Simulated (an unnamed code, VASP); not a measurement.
This is a calculation of AgI for VASP 6.6.1.

INCAR

```
PREC     = Accurate       # precision mode
ENCUT    = 520            # plane-wave cutoff, eV
EDIFF    = 1E-7           # SCF threshold, eV
ISMEAR   = -1             # smearing method
SIGMA    = 0.05           # smearing width, eV
LREAL    = False          # projectors in reciprocal space
LASPH    = True           # aspherical terms in the spheres
NELM     = 100            # most SCF steps
ALGO     = Normal         # electronic algorithm
ISIF     = 2              # what is computed and relaxed
LWAVE    = False          # write WAVECAR
LCHARG   = False          # write CHGCAR
GGA      = PE             # functional
NBANDS   = 16             # bands
```

Contents of KPOINTS:

```
Automatic mesh
0
Gamma
  7 7 7
```

File POSCAR:

```
AgI
1.0
    3.7763044491      0.0000000000      0.0000000000
    0.0000000000      3.7763044491      0.0000000000
    0.0000000000      0.0000000000      3.7763044491
I Ag
1 1
Direct
    0.5000000000      0.5000000000      0.5000000000
    0.0000000000      0.0000000000      0.0000000000
```

Potentials or basis: VASP PAW PBE potentials, release 64 (I, Ag).

Run with:

```sh
$ cat potpaw_PBE.64/I/POTCAR potpaw_PBE.64/Ag/POTCAR > POTCAR
$ mpirun -np 1 vasp_std > vasp.out
```

**Question.** Translate it to the unnamed code. Potentials there: unnamed-code PAW.

**Answer.** As run (the cutoff follows the program's own potentials):

Contents of input.yaml:

```yaml
crystal:
  lattice:
    - [3.7763044491, 0.0, 0.0]
    - [0.0, 3.7763044491, 0.0]
    - [0.0, 0.0, 3.7763044491]
  atoms:
    - { symbol: I, position: [0.5, 0.5, 0.5] }
    - { symbol: Ag, position: [0.0, 0.0, 0.0] }
hamiltonian:
  xc: pbe
  pseudopotentials: { kind: paw }
kpoints:
  mp_grid: { grid: [7, 7, 7] }
scf:
  occupations: { method: fermi_dirac, width: 0.05 }
output:
  forces: true
  stress: true
  eigenvalues: true
```

Potentials or basis: unnamed-code PAW.

Launch:

```bash
$ dft run input.yaml --threads 2 --pin off --max-ram 5120MiB --backend cpu --events-out ev --progress --plain --runs-dir out
```

Both were run:

|  | VASP | unnamed code | unnamed code less VASP |
| --- | --- | --- | --- |
| gap on the k mesh at the Fermi level (eV) | none | none | - |
| pressure (GPa) | 2.3 | 2.4 | +0.04 |

A gap of «none» marks a metal or a gap that the smearing closes. The two sets of potentials don't hold the same shells in valence.

Spin-orbit coupling is left out, which matters for the levels of I.

How long it took:

- unnamed code: 1.1 s of wall time on 2 threads of an Intel Xeon Platinum 8488C (Sapphire Rapids), started by `dft run input.yaml --threads 2 --pin off --max-ram 5120MiB --backend cpu --events-out ev --progress --plain --runs-dir out`.

Each run was timed once on a host shared with other jobs, which can slow it. A run may also have computed things that aren't shown. The unnamed code was a development build. These times show the scale of the cost.
